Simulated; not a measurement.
# Sn under changes of volume

One of the cells (27.650 Å³/atom); the others are scaled copies at fixed shape and fractional positions:

```
Sn
1.0
    -2.94014    2.94014    1.59930
     2.94014   -2.94014    1.59930
     2.94014    2.94014   -1.59930
Sn
2
Cartesian
  0.0000 0.0000 0.0000
  0.0000 2.9401 0.7997
```

```yaml
Program: an electronic-structure code
Functional: r2SCAN
Potentials_or_basis: all-electron LAPW, scalar-relativistic
Cutoff: 208 eV (chosen from the basis error)
Basis_error_allowed: 0.001 eV/atom
k_mesh: 9 × 9 × 9
Occupations: fermi-dirac, width 0.05 eV
Spin: no spin polarisation
```

| volume (Å³/atom) | energy over the lowest point (meV/atom) | pressure (GPa) |
| --- | --- | --- |
| 25.991 | 17.51 | 3.7 |
| 26.544 | 7.25 | 2.3 |
| 27.097 | ? | ? |
| 27.650 | 0.00 | -0.1 |
| 28.203 | 2.04 | -1.1 |
| 28.756 | 7.34 | -2.0 |
| 29.309 | 15.58 | -2.8 |

Q: What does the run at 27.097 Å³/atom give?

A: Energy over the lowest point 1.57 meV/atom; pressure 1.0 GPa.

Worked out: A Birch-Murnaghan fit of order 3 (a polynomial in V^(-2/3)) to the other rows has its minimum at 27.61 Å³/atom with B0 = V·E''(V) = 53 GPa and B' = 4.6 at fixed shape and positions, which overstates the stiffness. It gives 1.58 meV/atom at 27.097 Å³/atom, against the run's 1.57, and -dE/dV = 1.0 GPa, against 1.0.

Energies are extrapolated to zero smearing.

Time and hardware: 7 timed runs behind this (r2SCAN single point; inputs of 2 atoms) took 23 to 26 s of wall time each (median 24 s), on one thread of Arm Neoverse V1. Launch command: `dft run input.yaml --threads 1 --pin off --max-ram 3072MiB --backend cpu --events-out ev --progress --plain --runs-dir out`. The hosts were shared, so the times are rough. The program was a development build.
